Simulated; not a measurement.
Runs of the program on BeCo. It takes space group Pm-3m (No. 221, cubic). The conventional cell has a = 2.606 Å, b = 2.606 Å, c = 2.606 Å, α = 90.00°, β = 90.00°, γ = 90.00°. Around Co (site symmetry m-3m) lie 8 Be at 2.26 Å. Around Be (site symmetry m-3m) lie 8 Co at 2.26 Å.

```csv
cell,target pressure (GPa),gap on the mesh (eV),pressure (GPa),moment (μB)
relaxed to 20 GPa,20,none,20.0,(a)
relaxed to 10 GPa,10,none,10.0,0.33
relaxed to 5 GPa,5,none,5.0,0.36
relaxed to 30 GPa,30,none,30.0,0.23
relaxed to 2 GPa,2,none,2.0,0.38
relaxed,0,none,0.0,(b)
```

Alike in all rows: task relaxation of cell and atoms; level PBEsol; potentials or basis built-in PAW; spin collinear, ferromagnetic start; k mesh 10 × 10 × 10; cutoff (eV) 420; smearing fermi-dirac 0.05 eV.

**Question.** Estimate the missing entries.

**Answer.** (a) 0.28; (b) 0.39.

Caveats: the plane-wave basis is chosen anew once the cell has moved, so the energies of steps on either side of that aren't comparable; the PAW data sets come from PBE, with cores solved anew for the run's functional, which leaves a small shift of forces and pressure.

A gap of «none» marks a metal or a gap under the smearing width.

Timing: 6 timed runs behind this (PBEsol cell relaxation; inputs of 2 atoms) took 5.4 to 8.6 s of wall time each (median 7.6 s), on 2 threads of Intel Xeon 6975P-C (Granite Rapids). Launch command: `dft run input.yaml --threads 2 --pin off --max-ram 5632MiB --backend cpu --events-out ev --progress --plain --runs-dir out`. The hosts were shared, and the program was a development build.
